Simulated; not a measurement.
CuI (P6_3mc) under strain

CuI (started from an entry of an open crystallographic database), relaxed with r2SCAN. It is hexagonal, P6_3mc (No. 186); conventional cell a = 4.247 Å, c = 7.000 Å, 27.33 Å³ an atom. Cu is surrounded by 4 I at 2.61 Å; I is surrounded by 4 Cu at 2.61 Å.

The axes x, y and z are those of this cell:
```yaml
crystal:
  lattice:
    - [4.24695, 0.00000, 0.00000]
    - [-2.12348, 3.67797, 0.00000]
    - [0.00000, 0.00000, 6.99966]
  atoms:
    - { symbol: Cu, position: [0.33333, 0.66667, 0.00641] }
    - { symbol: Cu, position: [0.66667, 0.33333, 0.50641] }
    - { symbol: I, position: [0.33333, 0.66667, 0.37859] }
    - { symbol: I, position: [0.66667, 0.33333, 0.87859] }
```

Unstrained: PBE gives a direct gap of 1.211 eV at Γ. r2SCAN gives a direct gap of 1.715 eV at Γ. HSE06 gives a direct gap of 2.707 eV at Γ. Meshes: PBE 12×12×4, r2SCAN 12×12×4, HSE06 6×6×4. Strains are changes of length per length. After each strain the atoms were relaxed again with r2SCAN within the symmetry that the strain leaves, so tilts or polar shifts that break it weren't tested; points keep the names that they have in the unstrained zone. The values are computed, spin-unpolarised, and not measurements.

Changes of the least gap in eV (an overlap counts as a negative gap):

| strain | volume change (%) | space group | PBE | r2SCAN | HSE06 | energy rise, r2SCAN (meV/atom) |
| --- | --- | --- | --- | --- | --- | --- |
| uniaxial +1.17 % along z | +1.2 | P6_3mc | -0.047 | -0.052 | -0.044 | 0.9 |
| uniaxial +3.79 % along x | +3.8 | Cmc2_1 | -0.110 | -0.117 | – | 7.7 |
| isotropic -0.38 % on every length | -1.1 | P6_3mc | +0.033 | +0.035 | +0.025 | 0.4 |
| epitaxial +2.91 % in the xy plane, free normal strain -1.89 % | +3.9 | P6_3mc | -0.067 | -0.075 | -0.033 | 11.3 |

Uniaxial +1.17 % along z, other directions held. HSE06: the gap goes from 2.707 to 2.663 eV (-0.044 eV); with r2SCAN the top three valence levels at Γ, grouped 2+1 from the top over 80 meV, become 2+1 over 89 meV. Stress change with r2SCAN, compression positive: xx -0.32, yy -0.32, zz -0.90 GPa.

Uniaxial +3.79 % along x, other directions held. r2SCAN: the gap goes from 1.715 to 1.598 eV (-0.117 eV); with r2SCAN the top three valence levels at Γ, grouped 2+1 from the top over 80 meV, become 1+1+1 over 77 meV. Stress change with r2SCAN, compression positive: xx -2.25, yy -1.18, zz -0.90 GPa.

Isotropic -0.38 % on every length. HSE06: the gap goes from 2.707 to 2.732 eV (+0.025 eV). Stress change with r2SCAN, compression positive: xx +0.50, yy +0.50, zz +0.54 GPa. For HSE06, dE_g/d ln V = -2.2 eV over this step.

Epitaxial +2.91 % in the xy plane, free normal strain -1.89 %. HSE06: the gap goes from 2.707 to 2.674 eV (-0.033 eV); with r2SCAN the top three valence levels at Γ, grouped 2+1 from the top over 80 meV, become 2+1 over 50 meV. Stress change with r2SCAN, compression positive: xx -2.15, yy -2.15, zz +0.02 GPa.

No spin-orbit coupling is included; it can move band edges with weight on the heavy atoms by tenths of an eV.

The meshes of the hybrids are coarse, so their gaps aren't converged to the digits shown.

The splittings at Γ are without spin-orbit coupling, which regroups them where it is of like size or larger.

Wall-clock times with 4 atoms in the input: PBE single point (5 runs), 9.8 to 22 s each; r2SCAN single point (5 runs), 17 to 48 s each; HSE06 single point (4 runs), 3.2 to 3.6 min each. They ran on 4 threads of Intel Xeon Platinum 8259CL (Skylake/Cascade Lake). Launch command: `dft run input.yaml --threads 4 --pin off --max-ram 4608MiB --backend cpu --events-out ev --progress --plain --runs-dir out`. This isn't a like-for-like benchmark. The hosts were shared with other jobs. The program was a development build.
